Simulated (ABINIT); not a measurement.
# Nb (Im-3m) in ABINIT: notebook

One crystal, Nb, is run at these levels: PBE, revPBE, BP86+D4; tasks: band structure, equation of state.

Everything below comes from runs of ABINIT 10.8.3 (patched build). Logs are shortened: lines on timing, memory, paths and dates and some standing lists are left out, and cuts for length are marked. The log counts tension as positive stress, the text compression.

**The experiment to reproduce.**

“Pressure effects on the electronic structure and superconductivity of (TaNb)0.67(HfZrTi)0.33 high entropy alloy”, 2019, arxiv:1910.08312 quotes, for a bulk crystal of Nb: bulk modulus 169 GPa.

The runs below are set against these values where they give the same quantity.

**1. The crystal as given**

Symmetry: Im-3m, No. 229, cubic system. Conventional cell: a = 3.328 Å, b = 3.328 Å, c = 3.328 Å, α = 90.00°, β = 90.00°, γ = 90.00°. Nb (site symmetry m-3m) has 8 Nb at 2.88 Å as nearest neighbours.

**2. Band structure, PBE**

The input, run.abi:

```
ndtset 2

pp_dirpath "./"
pseudos "Nb.upf"

acell 2.8820459413 2.8820459413 2.8820459413 Angstrom
rprim
    -0.5773502692     0.5773502692     0.5773502692
     0.5773502692    -0.5773502692     0.5773502692
     0.5773502692     0.5773502692    -0.5773502692
ntypat 1
znucl 41
natom 1
typat 1
xcart
     0.0000000000     0.0000000000     0.0000000000

ecut 41.0

ixc 11

occopt 3
tsmear 0.00183747

nstep 100

iomode 3
prtwf 0
prteig 0
prtebands 0
enunit 1
prtden1 1

kptopt1 1
ngkpt1 11 11 11
nshiftk1 1
shiftk1 0.0 0.0 0.0
nband1 11
tolvrs1 1.0e-10

iscf2 -2
getden2 1
nband2 15
nbdbuf2 2
tolwfr2 1.0e-12
kptopt2 -5
ndivsm2 8
prteig2 1
kptbounds2
     0.0000000000     0.0000000000     0.0000000000
     0.5000000000    -0.5000000000     0.5000000000
     0.0000000000     0.0000000000     0.5000000000
     0.0000000000     0.0000000000     0.0000000000
     0.2500000000     0.2500000000     0.2500000000
     0.5000000000    -0.5000000000     0.5000000000
```

Potentials or basis: PseudoDojo NC SR PBE v0.5 standard.

Run with:

```console
abinit run.abi > log 2>&1
```

run.abo:

```text
.Version 10.8.3 of ABINIT
 DATASET    1 : space group Im -3 m (#229); Bravais cI (body-center cubic)
================================================================================
 Values of the parameters that define the memory need for DATASET  1.
     intxc =       0    ionmov =       0      iscf =       7    lmnmax =       6
     lnmax =       6     mgfft =      32  mpssoang =       3    mqgrid =    3001
     natom =       1  nloc_mem =       1    nspden =       1   nspinor =       1
    nsppol =       1      nsym =      48    n1xccc =    2501    ntypat =       1
    occopt =       3   xclevel =       2
       mpw =        1573          nfft =       32768          nkpt =          56
================================================================================
================================================================================

 DATASET    2 : space group Im -3 m (#229); Bravais cI (body-center cubic)
================================================================================
 Values of the parameters that define the memory need for DATASET  2.
     intxc =       0    ionmov =       0      iscf =      -2    lmnmax =       6
     lnmax =       6     mgfft =      32  mpssoang =       3    mqgrid =    3001
     natom =       1  nloc_mem =       1    nspden =       1   nspinor =       1
    nsppol =       1      nsym =      48    n1xccc =    2501    ntypat =       1
    occopt =       3   xclevel =       2
       mpw =        1576          nfft =       32768          nkpt =          48
================================================================================
================================================================================

--------------------------------------------------------------------------------
------------- Echo of variables that govern the present computation ------------
--------------------------------------------------------------------------------
 -outvars: echo values of preprocessed input variables --------
            acell      5.4462775113E+00  5.4462775113E+00  5.4462775113E+00 Bohr
              amu      9.29063800E+01
             ecut      4.10000000E+01 Hartree
           enunit           1
           getden1          0
           getden2          1
             iscf1          7
             iscf2         -2
                       outvar_i_n : Printing only first  50 k-points.
              ixc          11
           jdtset        1    2
                       outvar_i_n : Printing only first  50 k-points.
           kptopt1          1
           kptopt2         -5
         kptrlatt       11    0    0      0   11    0      0    0   11
          kptrlen1     5.99090526E+01
          kptrlen2     3.00000000E+01
            natom           1
            nband1         11
            nband2         15
           nbdbuf1          0
           nbdbuf2          2
           ndtset           2
           ndivsm1          0
           ndivsm2          8
            ngfft          32      32      32
             nkpt1         56
             nkpt2         48
            nstep         100
             nsym          48
           ntypat           1
                       prtocc : prtvol=0, do not print more k-points.
           occopt           3
        prtebands           0
           prteig1          0
           prteig2          1
            prtwf           0
            rprim     -5.7735026920E-01  5.7735026920E-01  5.7735026920E-01
                       5.7735026920E-01 -5.7735026920E-01  5.7735026920E-01
                       5.7735026920E-01  5.7735026920E-01 -5.7735026920E-01
           shiftk1     0.00000000E+00  0.00000000E+00  0.00000000E+00
           shiftk2     5.00000000E-01  5.00000000E-01  5.00000000E-01
          spgroup         229
           tolvrs1     1.00000000E-10
           tolvrs2     0.00000000E+00
           tolwfr1     0.00000000E+00
           tolwfr2     1.00000000E-12
           tsmear      1.83747000E-03 Hartree
            typat      1
                       outvars : Printing only first  50 k-points.
            znucl       41.00000

================================================================================

 chkinp: Checking input parameters for consistency, jdtset=   1.

 chkinp: Checking input parameters for consistency, jdtset=   2.

================================================================================
[... 138 lines left out ...]
- sigma(1 1)=  1.91215431E+00  sigma(3 2)=  0.00000000E+00
- sigma(2 2)=  1.91215431E+00  sigma(3 1)=  0.00000000E+00
- sigma(3 3)=  1.91215431E+00  sigma(2 1)=  0.00000000E+00

================================================================================
== DATASET  2 ==================================================================

--- !DatasetInfo
iteration_state: {dtset: 2, }
dimensions: {natom: 1, nkpt: 48, mband: 15, nsppol: 1, nspinor: 1, nspden: 1, mpw: 1576, }
cutoff_energies: {ecut:  41.0, pawecutdg:  -1.0, }
electrons: {nelect:   1.30000000E+01, charge:   0.00000000E+00, occopt:   3.00000000E+00, tsmear:   1.83747000E-03, }
meta: {optdriver: 0, ionmov: 0, optcell: 0, iscf: -2, paral_kgb: 0, }
...

 mkfilename : getden/=0, take file _DEN from output of DATASET   1.

 Exchange-correlation functional for the present dataset will be:
  GGA: Perdew-Burke-Ernzerhof functional - ixc=11
  J.P.Perdew, K.Burke, M.Ernzerhof, PRL 77, 3865 (1996)

 Real(R)+Recip(G) space primitive vectors, cartesian coordinates (Bohr,Bohr^-1):
 R(1)= -3.1444098  3.1444098  3.1444098  G(1)=  0.0000000  0.1590124  0.1590124
 R(2)=  3.1444098 -3.1444098  3.1444098  G(2)=  0.1590124  0.0000000  0.1590124
 R(3)=  3.1444098  3.1444098 -3.1444098  G(3)=  0.1590124  0.1590124  0.0000000
 Unit cell volume ucvol=  1.2435905E+02 bohr^3
 Angles (23,13,12)=  1.09471221E+02  1.09471221E+02  1.09471221E+02 degrees

 getcut: wavevector=  0.0000  0.0000  0.0000  ngfft=  32  32  32
         ecut(hartree)=     41.000   => boxcut(ratio)=   2.04041
--------------------------------------------------------------------------------

================================================================================
 Non-SCF case, kpt    1 (  0.00000  0.00000  0.00000), residuals and eigenvalues=
  5.99E-13  2.23E-13  4.70E-13  2.35E-13  1.55E-13  5.94E-13  2.71E-13  3.04E-13
  1.95E-13  3.37E-13  8.35E-13  3.85E-13  1.93E-13  1.75E-07  1.72E-07
 -1.4814E+00 -5.7598E-01 -5.7598E-01 -5.7598E-01  3.0165E-01  5.3080E-01
  5.3080E-01  5.3080E-01  6.3482E-01  6.3482E-01  1.0403E+00  1.0403E+00
  1.0403E+00  1.4249E+00  1.4249E+00
 Non-SCF case, kpt    2 (  0.04545 -0.04545  0.04545), residuals and eigenvalues=
  7.29E-13  4.85E-13  1.62E-13  6.46E-13  3.11E-13  3.01E-13  5.51E-13  2.39E-13
  6.92E-13  5.57E-13  1.72E-13  1.81E-13  2.04E-13  3.04E-09  1.14E-06
 -1.4811E+00 -5.7738E-01 -5.7660E-01 -5.7660E-01  3.0776E-01  5.3014E-01
  5.3014E-01  5.3356E-01  6.2569E-01  6.3792E-01  1.0487E+00  1.0509E+00
  1.0509E+00  1.3569E+00  1.4353E+00
 Non-SCF case, kpt    3 (  0.09091 -0.09091  0.09091), residuals and eigenvalues=
  7.52E-13  7.82E-13  3.41E-13  6.07E-13  7.54E-14  2.16E-13  2.26E-13  2.68E-13
[... 260 lines left out ...]
  6.2589E-01  6.9510E-01  6.9510E-01  8.7333E-01  8.7333E-01  8.8762E-01
  1.2368E+00  1.2368E+00  1.2444E+00
 Non-SCF case, kpt   47 (  0.47500 -0.42500  0.47500), residuals and eigenvalues=
  6.72E-13  7.20E-13  3.82E-13  2.21E-13  2.91E-13  5.07E-13  1.70E-13  7.18E-13
  4.11E-13  2.93E-13  2.31E-13  4.51E-13  2.37E-13  3.41E-13  1.08E-09
 -1.4676E+00 -6.0800E-01 -6.0800E-01 -6.0637E-01  3.8897E-01  3.8897E-01
  6.8590E-01  7.1063E-01  7.1063E-01  8.5308E-01  8.5308E-01  8.6338E-01
  1.2012E+00  1.2526E+00  1.2526E+00
 Non-SCF case, kpt   48 (  0.50000 -0.50000  0.50000), residuals and eigenvalues=
  3.10E-13  3.82E-13  3.90E-13  1.58E-13  3.80E-13  8.28E-13  9.16E-13  7.30E-13
  6.46E-13  5.31E-13  6.67E-13  6.14E-13  6.76E-13  3.38E-12  5.01E-06
 -1.4673E+00 -6.0783E-01 -6.0783E-01 -6.0783E-01  3.8511E-01  3.8511E-01
  7.1741E-01  7.1741E-01  7.1741E-01  8.4446E-01  8.4446E-01  8.4446E-01
  1.1853E+00  1.2588E+00  1.2588E+00

--- !ResultsGS
iteration_state: {dtset: 2, }
comment   : Summary of ground state results
lattice_vectors:
- [ -3.1444098,   3.1444098,   3.1444098, ]
- [  3.1444098,  -3.1444098,   3.1444098, ]
- [  3.1444098,   3.1444098,  -3.1444098, ]
lattice_lengths: [   5.44628,    5.44628,    5.44628, ]
lattice_angles: [109.471, 109.471, 109.471, ] # degrees, (23, 13, 12)
lattice_volume:   1.2435905E+02
convergence: {deltae:  0.000E+00, res2:  0.000E+00, residm:  9.985E-13, diffor:  0.000E+00, }
etotal    :  -6.22859498E+01
entropy   :   0.00000000E+00
fermie    :   5.16036644E-01
cartesian_stress_tensor: null
pressure_GPa: null
xred      :
- [  0.0000E+00,   0.0000E+00,   0.0000E+00, Nb]
cartesian_forces: null
force_length_stats: {min: null, max: null, mean: null, }
...

 Integrated electronic density in atomic spheres:
 ------------------------------------------------
 Atom  Sphere_radius  Integrated_density
    1        2.00000          9.42228893
================================================================================

 ----iterations are completed or convergence reached----

 Mean square residual over all n,k,spin=   43.081E-14; max=  99.849E-14
 reduced coordinates (array xred) for    1 atoms
       0.000000000000      0.000000000000      0.000000000000

 cartesian coordinates (angstrom) at end:
    1      0.00000000000000     0.00000000000000     0.00000000000000
 length scales=  5.446277511341  5.446277511341  5.446277511341 bohr
              =  2.882045941300  2.882045941300  2.882045941300 angstroms
 Eigenvalues (   eV  ) for nkpt=  48  k points:
 kpt#   1, nband= 15, wtk=  1.00000, kpt=  0.0000  0.0000  0.0000 (reduced coord)
 -40.31110  -15.67313  -15.67313  -15.67313    8.20821   14.44390   14.44390   14.44390
  17.27423   17.27423   28.30909   28.30909   28.30909   38.77481   38.77481
 kpt#   2, nband= 15, wtk=  1.00000, kpt=  0.0455 -0.0455  0.0455 (reduced coord)
 -40.30222  -15.71139  -15.68996  -15.68996    8.37470   14.42590   14.42590   14.51893
  17.02592   17.35863   28.53754   28.59544   28.59544   36.92332   39.05583
 kpt#   3, nband= 15, wtk=  1.00000, kpt=  0.0909 -0.0909  0.0909 (reduced coord)
 -40.27652  -15.81746  -15.73934  -15.73934    8.85269   14.39562   14.39562   14.74191
  16.36496   17.59625   29.13201   29.41462   29.41462   34.18833   39.90930
 kpt#   4, nband= 15, wtk=  1.00000, kpt=  0.1364 -0.1364  0.1364 (reduced coord)
 -40.23678  -15.96825  -15.81780  -15.81780    9.57770   14.41012   14.41012   15.10633
  15.46507   17.93543   29.91052   30.64148   30.64148   31.69652   39.47299
 kpt#   5, nband= 15, wtk=  1.00000, kpt=  0.1818 -0.1818  0.1818 (reduced coord)
 -40.18712  -16.13412  -15.91962  -15.91962   10.43809   14.48105   14.53255   14.53255
  15.60035   18.28327   29.79036   30.72949   31.96985   31.96985   37.96001
 kpt#   6, nband= 15, wtk=  1.00000, kpt=  0.2273 -0.2273  0.2273 (reduced coord)
 -40.13246  -16.28726  -16.03703  -16.03703   11.25947   13.51732   14.81352   14.81352
[... 113 lines left out ...]
 -40.00159  -16.58284  -16.58284  -16.05764   11.93860   11.93860   13.93843   18.04554
  18.04554   24.45898   24.82264   24.82264   32.85717   32.85717   35.19019
 kpt#  45, nband= 15, wtk=  1.00000, kpt=  0.4250 -0.2750  0.4250 (reduced coord)
 -39.97455  -16.57119  -16.57119  -16.22961   11.36052   11.36052   15.37127   18.44623
  18.44623   24.37257   24.37257   24.44629   33.15851   33.15851   35.09681
 kpt#  46, nband= 15, wtk=  1.00000, kpt=  0.4500 -0.3500  0.4500 (reduced coord)
 -39.95071  -16.55630  -16.55630  -16.38889   10.88910   10.88910   17.03120   18.91468
  18.91468   23.76457   23.76457   24.15334   33.65465   33.65465   33.86113
 kpt#  47, nband= 15, wtk=  1.00000, kpt=  0.4750 -0.4250  0.4750 (reduced coord)
 -39.93434  -16.54442  -16.54442  -16.50013   10.58443   10.58443   18.66426   19.33719
  19.33719   23.21358   23.21358   23.49381   32.68733   34.08563   34.08563
 kpt#  48, nband= 15, wtk=  1.00000, kpt=  0.5000 -0.5000  0.5000 (reduced coord)
 -39.92851  -16.53992  -16.53992  -16.53992   10.47940   10.47940   19.52179   19.52179
  19.52179   22.97890   22.97890   22.97890   32.25371   34.25431   34.25454

== END DATASET(S) ==============================================================
================================================================================

 -outvars: echo values of variables after computation  --------
            acell      5.4462775113E+00  5.4462775113E+00  5.4462775113E+00 Bohr
           etotal1    -6.2285949811E+01
            fcart1    -0.0000000000E+00 -0.0000000000E+00 -0.0000000000E+00
            rprim     -5.7735026920E-01  5.7735026920E-01  5.7735026920E-01
                       5.7735026920E-01 -5.7735026920E-01  5.7735026920E-01
                       5.7735026920E-01  5.7735026920E-01 -5.7735026920E-01
           strten1     6.4992803934E-05  6.4992803934E-05  6.4992803934E-05
                       0.0000000000E+00  0.0000000000E+00  0.0000000000E+00
 Calculation completed.
```

It took 23 s on 1 thread of AMD EPYC 9B14 (Zen 4), shared host; peak memory 0.09 GiB.

Results:

```yaml
Free_energy: -1694.8870 eV
Pressure: -1.9 GPa
Band_gap_on_the_k_mesh: none (metal or under the smearing width)
Valence_electrons_inside_the_program's_atomic_spheres: Nb 9.42 (radii [1.0584] Å)
```

Levels at the corners of the path, in eV from the Fermi level:
```tsv
point	band 4	band 5	band 6	band 7	band 8	band 9
Γ	-29.72	-5.83	0.40	0.40	0.40	3.23
H	-30.58	-3.56	-3.56	5.48	5.48	5.48
N	-29.73	-3.59	-1.56	2.22	3.25	3.91
Γ	-29.72	-5.83	0.40	0.40	0.40	3.23
P	-30.36	-1.05	-1.05	-1.05	4.04	4.04
H	-30.58	-3.56	-3.56	5.48	5.48	5.48
```

[end of part 1 of 2]
